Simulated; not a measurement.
# YbGe2Ru2 (I4/mmm): relaxation of cell and atoms with PBEsol

Aim: the relaxation of cell and atoms of YbGe2Ru2 with PBEsol.

All numbers are computed with an electronic-structure code; they aren't measurements. Logs are shortened: lines on timing, memory, paths and dates and some standing lists are left out, and cuts for length are marked.

### 1 The structure

The structure is tetragonal, space group I4/mmm (No. 139). Conventional cell: a = 4.203 Å, b = 4.203 Å, c = 9.763 Å, α = 90.00°, β = 90.00°, γ = 90.00°. Yb (site symmetry 4/mmm) has 10 Ge at 3.21 to 3.66 Å and 8 Ru at 3.22 Å as nearest neighbours. Ru (site symmetry -4m2) is surrounded by 4 Ge at 2.43 Å. Ge (site symmetry 4mm) is surrounded by 4 Ru at 2.43 Å and 1 Ge at 2.44 Å.

### 2 Relaxation of cell and atoms, PBEsol, collinear spin, ferromagnetic start

input.yaml reads:

```yaml
crystal:
  lattice:
    - [-2.1015, 2.1015, 4.8815]
    - [2.1015, -2.1015, 4.8815]
    - [2.1015, 2.1015, -4.8815]
  atoms:
    - { symbol: Yb, position: [0.0, 0.0, 0.0], spin: 1.0 }
    - { symbol: Ru, position: [0.25, 0.75, 0.5], spin: 1.0 }
    - { symbol: Ru, position: [0.75, 0.25, 0.5], spin: 1.0 }
    - { symbol: Ge, position: [0.625, 0.625, 0.0] }
    - { symbol: Ge, position: [0.375, 0.375, 0.0] }
hamiltonian:
  xc: pbesol
  pseudopotentials: { kind: paw }
magnetization:
  spin_polarized: true
kpoints:
  mp_grid: { grid: [9, 9, 9] }
scf:
  occupations: { method: fermi_dirac, width: 0.05 }
output:
  forces: true
  stress: true
  eigenvalues: true
relax:
  f_tol: 0.01
  max_steps: 40
  cell: { stress_tol: 0.05 }
```

Potentials or basis: built-in PAW.

Started as:

```
> dft run input.yaml --threads 2 --pin off --max-ram 5632MiB --backend cpu --events-out ev --progress --plain --runs-dir out
```

What it wrote:

```text
Warning: where an SCF of this run starts from atoms to list the orders of its open shells, Yb (site 0, from 0) starts with 0.44 μB on its 4f shell and 0.44 μB on its 5d shell, in the place of the 1.00 μB that the deck gives it: its open shells can hold no more by Hund's first rule. To start from spheres of the given moment, type scf.initial_density.shell_occupations: []
Warning: RAYON_NUM_THREADS=2 ignored (pool sized by the plan → 2); use --threads N
Engine: dft, aarch64-unknown-linux-gnu
Pseudopotentials: kind: paw
Pseudopotential: Yb, paw, valence charge 24, recommended cutoff 420 eV (normal), Yb.paw
Pseudopotential: Ru, paw, valence charge 16, recommended cutoff 420 eV (normal), Ru.paw
Pseudopotential: Ge, paw, valence charge 14, recommended cutoff 420 eV (normal), Ge.paw
Functional definition: PBEsol
  exchange = pbesol_x
  correlation = pbesol_c
Crystal: 5 atoms, lattice volume = 86.233 Å³
Basis set: ecut = 420 eV, 1661 PW (Γ), exchange–correlation on 80×80×80 points (8 copies of the dense FFT grid, shifted against one another)
Bands: 53, of which v1, the nominal top of the filled ones, is band 42 counted from 1 (41 counted from 0)
Symmetry: 16 space group operations
Space group: I4/mmm (ITA 139), of the structure as read, at distance tolerance 4.4e-5 Å
Magnetic group: BNS 139.531 (UNI 1191), of the structure as read, at distance tolerance 4.4e-5 Å
k-points: 75 of 729
Non-local potential: Yb, projectors of the file, l = 0: 3, l = 1: 2, l = 2: 2, l = 3: 3
Non-local potential: Ru, projectors of the file, l = 0: 3, l = 1: 2, l = 2: 2, l = 3: 1
Non-local potential: Ge, projectors of the file, l = 0: 2, l = 1: 2, l = 2: 3, l = 3: 1
PAW form: soft (Blöchl's): semilocal exchange-correlation on the pseudo side does not see the compensation charge
PAW frozen core: Yb, regenerated for the run's functional, and the local potential with it (the file was generated under x = pbe(κ = 0.804, μ = 0.2195149727645171), c = pbe(β = 0.06672455060314922))
PAW frozen core: Ru, regenerated for the run's functional, and the local potential with it (the file was generated under x = pbe(κ = 0.804, μ = 0.2195149727645171), c = pbe(β = 0.06672455060314922))
PAW frozen core: Ge, regenerated for the run's functional, and the local potential with it (the file was generated under x = pbe(κ = 0.804, μ = 0.2195149727645171), c = pbe(β = 0.06672455060314922))
PAW one-centre angular grid: Yb, 590 points (default); XC on 64 Gauss nodes
PAW one-centre angular grid: Ru, 590 points (default); XC on 64 Gauss nodes
PAW one-centre angular grid: Ge, 590 points (default); XC on 64 Gauss nodes
[... 157 lines left out ...]
  E_band       = -252.388134
  E_kinetic    = 1620.174635
  E_local      = -12604.661995  (includes V_loc(G=0)·N_el)
  E_nonlocal   = 2080.986971
  E_hartree    = 5210.409598
  E_xc         = -696.371086
  E_vxc        = -816.774489  (∫ρ·V_xc dr)
  E_paw        = -17991.824724  (= ΣΔE_a)
  E_vpaw       = -952.932765  (= ΣTr[D̂ρ^β])
  E_aug_tail   = 0.000230  (compensation charges beyond the density's cutoff)
  E_ewald      = -11441.433250
  E_core_change = 3.471658  (= ΣΔE_core)
  E_smearing   = -0.052939  (= −TS)
  E_closure    = 0.000000  (closes the sum)
  Σ components = -33819.300901   (vs F -33819.300901, Δ=0.00e0)
--- Forces (eV/Å), atoms counted from 1 ---
  atom   1  Yb     0.00000000     0.00000000     0.00000000
  atom   2  Ru     0.00000000     0.00000000     0.00000000
  atom   3  Ru    -0.00000000     0.00000000     0.00000000
  atom   4  Ge     0.00000000     0.00000000    -0.00054831
  atom   5  Ge     0.00000000     0.00000000     0.00054831
  max |Σ_I F_I| component: 2.52e-17 eV/Å
--- Stress (GPa, compression-positive) ---
       -0.002325      -0.000000       0.000000
       -0.000000      -0.002325       0.000000
        0.000000       0.000000      -0.010151
  P = ⅓ Tr σ = -0.0049 GPa (-0.049 kbar)
--- Band table (eV; the first three rows and the last of 150) ---
  k-point 0 ↑: bands = ["-55.7913", "-55.7549", "-35.0927", "-26.0013", "-26.0013", "-25.7968", "-25.7959", "-25.7959", "-25.7483", "-7.8969", "-7.8455", "-7.8455", "-7.7750", "-7.7749", "-7.7661", "-7.7661", "-7.7588", "-7.7401", "-7.7326", "-7.3949", "-7.3949", "-7.3111", "5.1275", "8.1334", "10.6654", "12.3006", "12.3006", "12.7151", "13.8323", "14.6229", "14.6229", "15.2009", "15.6361", "15.7908", "15.7908", "15.8375", "15.8626", "15.8879", "15.8879", "16.0955", "16.2100", "16.2100", "16.2795", "16.9465", "17.5705", "19.6533", "19.6934", "19.6934", "20.5305", "21.5849", "23.1201", "23.4857", "23.4857"]
  k-point 1 ↑: bands = ["-55.7891", "-55.7570", "-35.0925", "-26.0048", "-25.9753", "-25.8237", "-25.7936", "-25.7935", "-25.7509", "-7.8973", "-7.8475", "-7.8434", "-7.7754", "-7.7749", "-7.7680", "-7.7669", "-7.7646", "-7.7412", "-7.7299", "-7.3996", "-7.3992", "-7.3118", "5.3155", "8.1906", "10.8744", "11.9304", "12.4273", "12.9148", "13.5872", "14.2046", "14.9477", "15.2122", "15.5146", "15.7224", "15.7510", "15.8453", "15.8596", "15.8776", "15.8822", "15.9620", "16.0711", "16.0790", "16.1293", "16.8313", "17.8545", "18.5559", "20.0169", "20.2096", "21.2528", "22.2181", "22.5201", "23.1058", "24.2473"]
  k-point 2 ↑: bands = ["-55.7837", "-55.7623", "-35.0920", "-26.0134", "-25.9088", "-25.8936", "-25.7875", "-25.7857", "-25.7575", "-7.8981", "-7.8530", "-7.8417", "-7.7759", "-7.7758", "-7.7734", "-7.7718", "-7.7681", "-7.7461", "-7.7244", "-7.4119", "-7.4101", "-7.3107", "5.7870", "8.3309", "11.0266", "11.7925", "12.7572", "13.1201", "13.2787", "13.3726", "14.9985", "15.2587", "15.3403", "15.4052", "15.4980", "15.7653", "15.8393", "15.8665", "15.8717", "15.9185", "15.9533", "16.0078", "16.0104", "16.6426", "17.9235", "18.1126", "20.4369", "21.2542", "21.5489", "21.8107", "22.3769", "23.2664", "23.3079"]
  k-point 74 ↓: bands = ["-55.7901", "-55.7560", "-35.0928", "-25.9958", "-25.9953", "-25.8027", "-25.8022", "-25.7946", "-25.7494", "-7.8962", "-7.8445", "-7.8436", "-7.7840", "-7.7691", "-7.7677", "-7.7660", "-7.7528", "-7.7495", "-7.7242", "-7.4015", "-7.3895", "-7.3323", "6.1756", "6.8069", "10.8594", "12.4315", "12.4580", "12.8429", "13.5369", "13.5535", "13.8513", "14.5635", "15.7060", "15.7309", "15.7929", "15.8606", "15.8746", "15.8898", "15.8971", "16.1421", "16.1744", "16.4669", "17.7051", "18.0988", "19.2451", "19.9962", "20.1036", "20.2168", "21.0169", "21.3895", "21.9747", "22.2257", "22.3492"]
--- Relaxed structure (5 steps of the walk, 5 accepted, 2 SCFs on fresh bases) ---
  F+E_penalty+E_count = -33819.30090079 eV   max|allowed force component| = 5.483e-4 eV/Å   (the final SCF, on the basis selected at the relaxed cell)
  cell:  # Å, volume = 86.8307 Å³
    - [-2.0929979990267906, 2.0929979990267906, 4.955366635959208]
    - [2.0929979990267906, -2.0929979990267906, 4.955366635959208]
    - [2.0929979990267906, 2.0929979990267906, -4.955366635959208]
  atoms:
    - { symbol: Yb, position: [-5.330503357503249e-20, -5.330503357503248e-20, 2.756524463884003e-35] }
    - { symbol: Ru, position: [0.25, 0.7500000000000002, 0.5000000000000001] }
    - { symbol: Ru, position: [0.7500000000000002, 0.25, 0.5000000000000001] }
    - { symbol: Ge, position: [0.6286872392463921, 0.6286872392463921, 4.308842476349746e-35] }
    - { symbol: Ge, position: [0.37131276075360814, 0.37131276075360814, 3.5310755249765645e-35] }
```

Run time: 4.8 min. Hardware: 2 threads of Arm Neoverse V2, shared host; peak memory 0.79 GiB.

Results:

| Property | Result |
| --- | --- |
| Free energy | -33819.3009 eV |
| Relaxed volume | 17.37 Å³/atom |
| Relaxed cell | a = 5.772 Å, b = 5.772 Å, c = 5.772 Å, α = 137.48°, β = 137.48°, γ = 61.70° |
| Space group after relaxing (to 0.05 Å) | I4/mmm (No. 139) |
| Energy gained by relaxing | 8.1 meV/atom |
| Ionic steps | 7 |
| Pressure after relaxing | 0.0 GPa |
| Band gap on the k mesh | none (metal or under the smearing width) |
| Net moment | 0.00 μB per cell |
| Absolute moment | 0.00 μB per cell |

The path:
| step | energy change (eV) | largest force (eV/Å) | volume (Å³) |
| --- | --- | --- | --- |
| 1 | 0.0000 | 0.8005 | 86.23 |
| 2 | -0.0373 | 0.1826 | 86.33 |
| 3 | -0.0402 | 0.0450 | 86.85 |
| 4 | -0.0403 | 0.0016 | 86.80 |
| 5 | -0.0405 | 0.0015 | 86.80 |
| 6 | -0.0405 | 0.0006 | 86.83 |
| 7 | -0.0405 | 0.0005 | 86.83 |

Final structure:
```
Yb Ru Ge
1.0
    -2.09300    2.09300    4.95537
     2.09300   -2.09300    4.95537
     2.09300    2.09300   -4.95537
Yb Ru Ge
1 2 2
Cartesian
  0.0000 0.0000 0.0000
  2.0930 0.0000 2.4777
  0.0000 2.0930 2.4777
  0.0000 0.0000 6.2308
  0.0000 0.0000 3.6800
```

Caveat: the plane-wave basis is chosen anew once the cell has moved, so the energies of steps on either side of that aren't comparable; spin-orbit coupling is left out, which moves the levels of the heavy elements; without U or exact exchange the f levels are misplaced, which can close gaps and shift moments and volumes; the PAW data sets come from PBE, with cores solved anew for the run's functional, which leaves a small shift of forces and pressure; the starting moments weren't kept. Zero-point motion and thermal expansion aren't in these numbers.

### 3 The reference run

An earlier run on the cell as given: functional PBEsol; potentials or basis built-in PAW; cutoff 420 eV (not typed: the program's choice for these potentials); k mesh 9 × 9 × 9; occupations fermi-dirac, width 0.05 eV; collinear spin, ferromagnetic start; starting moments [1.0, 1.0, 1.0, 0.0, 0.0] μB.

* Pressure: -0.4 GPa
* Largest force: 0.801 eV/Å
* Band gap on the k mesh: none (metal or under the smearing width)
* Net moment: 0.00 μB per cell
* Absolute moment: 0.00 μB per cell
